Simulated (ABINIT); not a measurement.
The system is MnPt.

```xyz
2
Lattice="2.8300 0.0000 0.0000 0.0000 2.8300 0.0000 0.0000 0.0000 3.6600" Properties=species:S:1:pos:R:3 pbc="T T T"
Pt    1.4150    1.4150    1.8300
Mn    0.0000    0.0000    0.0000
```

Base run:

* Program: ABINIT 10.8.3 (patched build)
* Functional: LDA
* Potentials or basis: JTH PAW LDA v2.0
* Cutoff: 544 eV
* k mesh: 7 × 7 × 6
* Occupations: fermi-dirac, width 0.05 eV
* Spin: collinear spin, ferromagnetic start
* Starting moments: [0.0, 4.0] μB

Its results: band gap on the k mesh none (metal or under the smearing width); net moment 4.05 μB per cell; site moments Pt +0.35; Mn +3.50 μB.

Q: The run is repeated on the same cell with these changes: k mesh from 7 × 7 × 6 to 4 × 4 × 3. What comes out?

A: Band gap on the k mesh none (metal or under the smearing width); net moment 3.54 μB per cell; site moments Pt +0.29; Mn +3.13 μB.

Caveats: some runs use coarse meshes.

Run times: of two timed runs behind this (LDA single point; inputs of 2 atoms), the shorter took 26 s of wall time and the longer 75 s, on one thread of Arm Neoverse V1. Launch command: `abinit run.abi > log 2>&1`. The hosts were shared with other jobs.
